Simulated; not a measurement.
# Structures of HfPt: which is lowest?

Plane-wave DFT with scalar-relativistic PAW potentials, cutoff 420 eV, Γ-centred meshes chosen by cell and gap, Gaussian smearing with energies taken to zero width. Every cell was relaxed (cell and atoms) in a run of its own, within the symmetry of its start. Functional: PBEsol.

Relaxed structures (starts from databases or built by putting these elements on another compound's sites):
A. Cmcm, 4 atoms in the computed cell, a = 3.351 Å, b = 10.243 Å, c = 4.271 Å; sites (symmetry × multiplicity) Hf m2m × 4, Pt m2m × 4; start: built
B. Pm-3m, 2 atoms in the computed cell, a = 3.293 Å; sites (symmetry × multiplicity) Hf m-3m × 1, Pt m-3m × 1; start: built

Rank them by energy. Could pressure change the order?

| structure | group | E − E(lowest) (meV/atom) | V (Å³/atom) | gap on mesh (eV) |
| --- | --- | --- | --- | --- |
| A | Cmcm | 0.0 | 18.32 | 0.00 |
| B | Pm-3m | 169 | 17.86 | 0.00 |

A is lowest, 169 meV/atom under B. The two lowest differ in volume by under 3 %, too little for a first-order estimate of what pressure does to that pair (other pairs aren't weighed here); with rigid cells even 3 % in favour of the higher one would need about 49 GPa. Other structures may lie lower than all of these, and vibrations aren't counted.

Spin-orbit coupling is left out, which matters for the bands of heavy elements.

Time and hardware: of two timed runs behind this (PBEsol cell relaxation; inputs of 2 to 4 atoms), the shorter took 20 s of wall time and the longer 6.5 min, on one thread of Arm Neoverse V1. Launch command: `dft run input.yaml --threads 1 --pin off --max-ram 2560MiB --backend cpu --events-out ev --progress --plain --runs-dir out`. The hosts were shared, and the program was a development build.
